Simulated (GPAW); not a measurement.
Wanted: an ASE script for a GPAW 26.7.0 run.

| Property | Result |
| --- | --- |
| Task | phonons |
| Functional | PBE |
| Potentials or basis | GPAW PAW data sets (gpaw-data 1.2.1) |
| Cutoff | 510 eV |
| Basis | pw |
| k mesh | 7 × 7 × 5 |
| Occupations | fermi-dirac, width 0.05 eV |
| Spin | no spin polarisation |
| Maxiter | 150 |
| Convergence | density=1e-06 eigenstates=1e-09 |
| Supercell | 1 × 1 × 1 |
| Supercell k mesh | 7 × 7 × 5 |
| Displacement | 0.01 |
| Relaxed first | cell |
| Ecut relax | 600 |

The structure of TiSi lies in POSCAR:

```
TiSi
1.0
    1.8161780000     -2.1176240000      0.0000000000
    1.8161780000      2.1176240000      0.0000000000
    0.0000000000      0.0000000000      3.8039340000
Ti Si
1 1
Direct
    0.5000000000      0.5000000000      0.0000000000
    0.0000000000      0.0000000000      0.5000000000
```

The cell comes from a database or a generator and needn't be the stable form of this composition.

These files were run (other wordings do the same):

run.py

```python
import json
import numpy as np
from ase import Atoms
from ase.constraints import FixSymmetry
from ase.filters import FrechetCellFilter
from ase.io import read, write
from ase.optimize import BFGS
from phonopy import Phonopy
from phonopy.structure.atoms import PhonopyAtoms
from gpaw import GPAW, PW

atoms = read('POSCAR')

calc = GPAW(mode=PW(600),
            xc='PBE',
            kpts={'size': (7, 7, 5), 'gamma': True},
            occupations={'name': 'fermi-dirac', 'width': 0.05},
            nbands=18,
            convergence={'density': 1e-06, 'eigenstates': 1e-09},
            maxiter=150,
            txt='gpaw.txt')
atoms.calc = calc
atoms.set_constraint(FixSymmetry(atoms))
BFGS(FrechetCellFilter(atoms), trajectory='relax.traj', logfile='-').run(fmax=0.005, steps=40)
atoms.set_constraint()
energy = atoms.get_potential_energy()
forces = atoms.get_forces()
stress = atoms.get_stress()
calc.write('gs.gpw')
write('result.traj', atoms)
print('Cell:', atoms.cell.cellpar().round(4))
print(atoms.get_scaled_positions().round(5))

def force_constants(scale):
    unit = PhonopyAtoms(symbols=atoms.get_chemical_symbols(), cell=atoms.cell[:] * scale**(1 / 3),
                        scaled_positions=atoms.get_scaled_positions())
    ph = Phonopy(unit, supercell_matrix=np.diag([1, 1, 1]), primitive_matrix=np.eye(3), symprec=1e-4)
    ph.generate_displacements(distance=0.01)
    forces = []
    for i, sc in enumerate(ph.supercells_with_displacements):
        a = Atoms(sc.symbols, cell=sc.cell, scaled_positions=sc.scaled_positions, pbc=True)
        c = GPAW(mode=PW(510),
                 xc='PBE',
                 kpts={'size': (7, 7, 5), 'gamma': True},
                 occupations={'name': 'fermi-dirac', 'width': 0.05},
                 nbands=18,
                 convergence={'density': 1e-06, 'eigenstates': 1e-09},
                 maxiter=150,
                 txt=f'disp-{scale:.3f}-{i:02d}.txt')
        a.calc = c
        f = a.get_forces()
        forces.append(f - f.mean(axis=0))
        print(f'displacement {i}: drift', f.mean(axis=0).round(5), flush=True)
    ph.forces = forces
    ph.produce_force_constants()
    ph.symmetrize_force_constants()
    return ph

qpoints = [[0.0, 0.0, 0.0]]
results = {}
for scale in [1.0]:
    ph = force_constants(scale)
    ph.run_qpoints(qpoints)
    nu = ph.qpoints.frequencies * 33.35641  # THz to cm^-1
    results[f'{scale:.3f}'] = nu.tolist()
    for qp, f in zip(qpoints, nu):
        print(scale, np.round(qp, 4), f.round(2))
json.dump(results, open('phonons.json', 'w'))
```

Potentials or basis: GPAW PAW data sets (gpaw-data 1.2.1), pw.

The run is started by

```console
$ OMP_NUM_THREADS=1 python run.py
```

It gave:

The relaxed volume is 14.59 Å³/atom. The relaxed cell is a = 2.779 Å, b = 2.779 Å, c = 3.809 Å, α = 90.00°, β = 90.00°, γ = 97.32° and the space group after relaxing (to 0.05 Å) is Cmmm (No. 65). The pressure after relaxing is 0.0 GPa. The band gap on the k mesh is none (metal or under the smearing width). The highest phonon frequency at Γ is 366 cm⁻¹.

Caveat: the cutoff is short for stress and forces, so pressures can be off by a GPa or more.

Run time: 3.5 min on 1 thread of AMD EPYC 7R43 64-Core Processor (Zen 3), on a shared host, peak memory 0.26 GiB.
